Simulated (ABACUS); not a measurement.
## LiHF2 under changes of volume

One of the cells (8.138 Å³/atom); the others are scaled copies at fixed shape and fractional positions:

```
F Li H
1.0
     1.46698    0.84696    4.36669
    -1.46698    0.84696    4.36669
     0.00000   -1.69393    4.36669
F Li H
2 1 1
Direct
  0.58670 0.58670 0.58670
  0.41330 0.41330 0.41330
  0.00000 0.00000 0.00000
  0.50000 0.50000 0.50000
```

The cell comes from a database or a generator and needn't be the stable form of this composition.

* Program: ABACUS 3.10.1
* Functional: PBE
* Potentials or basis: PseudoDojo NC SR 0.4.1 PBE standard
* Cutoff: 1143 eV
* Density cutoff: 4572 eV
* Basis: plane waves
* k mesh: 11 × 11 × 11
* Occupations: fermi-dirac, width 0.05 eV
* Spin: no spin polarisation

```tsv
volume (Å³/atom)	energy over the lowest point (meV/atom)	pressure (GPa)	gap on the mesh (eV)	largest force (eV/Å)
7.650	26.74	10.1	8.86	0.437
7.813	17.58	7.9	8.73	0.278
7.976	10.54	5.9	8.60	0.128
8.138	?	?	?	?
8.301	2.08	2.5	8.37	0.146
8.464	0.31	1.0	8.25	0.271
8.627	0.00	-0.4	8.14	0.389
```

**Question.** What does the run at 8.138 Å³/atom give?

**Answer.** Energy over the lowest point 5.43 meV/atom; pressure 4.1 GPa; gap on the mesh 8.48 eV; largest force 0.013 eV/Å.

Worked out: A Birch-Murnaghan fit of order 3 (a polynomial in V^(-2/3)) to the other rows has its minimum at 8.58 Å³/atom with B0 = V·E''(V) = 71 GPa and B' = 3.8 at fixed shape and positions, which overstates the stiffness. It gives 5.45 meV/atom at 8.138 Å³/atom, against the run's 5.43, and -dE/dV = 4.1 GPa, against 4.1. A straight line through the other rows of the gap, of slope -5.98 eV per unit of ln V, gives 8.49 eV, against the run's 8.48.

Energies are extrapolated to zero smearing.

Caveats: an odd mesh through Γ misses points on the zone boundary, where band edges often lie.

Time and hardware: 7 timed runs behind this (PBE equation of state; inputs of 4 atoms) needed 45 to 47 s of wall time each (median 45 s), on 4 MPI ranks of Intel Xeon at 2.6 GHz (Ice Lake). Launch command: `OMP_NUM_THREADS=1 mpirun -np 4 abacus > log`. The hosts were shared with other jobs, which can slow a run.
